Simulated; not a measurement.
P2S3: do the settings matter for the field gradients?

Cell: a computed structure from the Materials Project (it need not be an observed phase), taken as it stands.

Space group P2_1/m (No. 11); a = 6.7749, b = 10.8010, c = 7.0560 Å, β = 90.89°.

| site | Wyckoff | site symmetry | x | y | z |
| --- | --- | --- | --- | --- | --- |
| P1 | 4f | 1 | 0.7539 | 0.1137 | 0.7307 |
| P5 | 2e | m | 0.7917 | 0.2500 | 0.4899 |
| P7 | 2e | m | 0.3307 | 0.2500 | 0.6112 |
| S9 | 4f | 1 | 0.8916 | 0.5413 | 0.7471 |
| S13 | 4f | 1 | 0.4445 | 0.0929 | 0.7528 |
| S17 | 2e | m | 0.8509 | 0.2500 | 0.9289 |
| S19 | 2e | m | 0.5172 | 0.2500 | 0.3655 |

One atom of each set is listed.

Reference run. Computed with an electronic-structure code: DFT, PBE, plane waves and PAW, scalar-relativistic, 420 eV cutoff, Γ-centred 4×3×4 k-points, Fermi–Dirac smearing 0.02 eV.

(1) The input is changed as follows: `kpoints.mp_grid.grid`: [4, 3, 4] → [1, 1, 1]; `scf.max_iter`: not typed → 100. What happens to V_zz (10²¹ V/m²) and η?

Answers

(1) 

| site | V_zz reference | η reference | V_zz changed | η changed |
| --- | --- | --- | --- | --- |
| P1 | -5.42 | 0.45 | -5.72 | 0.63 |
| P5 | -9.76 | 0.02 | -10.88 | 0.08 |
| P7 | -11.68 | 0.06 | -12.60 | 0.08 |
| S9 | 18.33 | 0.06 | 18.30 | 0.15 |
| S13 | -19.99 | 0.60 | -19.37 | 0.70 |
| S17 | -18.44 | 0.63 | -16.89 | 0.74 |
| S19 | -19.01 | 0.80 | -18.36 | 0.71 |

The largest change of V_zz is on S17, from -18.44 to -16.89. In per cent, |V_zz| changes by +6 to +11 on P, -8 to 0 on S (all sites that start above 0.5). Where |V_zz| stays above 0.1, η moves most on P1, from 0.45 to 0.63. SCF iterations: 8 and 8. The changed input holds the Γ point alone as its k-mesh, so its numbers aren't properties of the crystal.

On the reference run: The largest force is 0.6 eV/Å, so the atoms aren't at the calculated equilibrium and relaxing them would move these values.

Run times: of two timed runs behind this (inputs of 20 atoms), the shorter needed 3.9 s of wall time and the longer 51 s, on one thread of Intel Xeon 6975P-C (Granite Rapids). Launch command: `dft run input.yaml --threads 1 --pin off --max-ram 2560MiB --backend cpu --events-out ev --progress --plain --runs-dir out`. The hosts were shared with other jobs. The program was a development build.
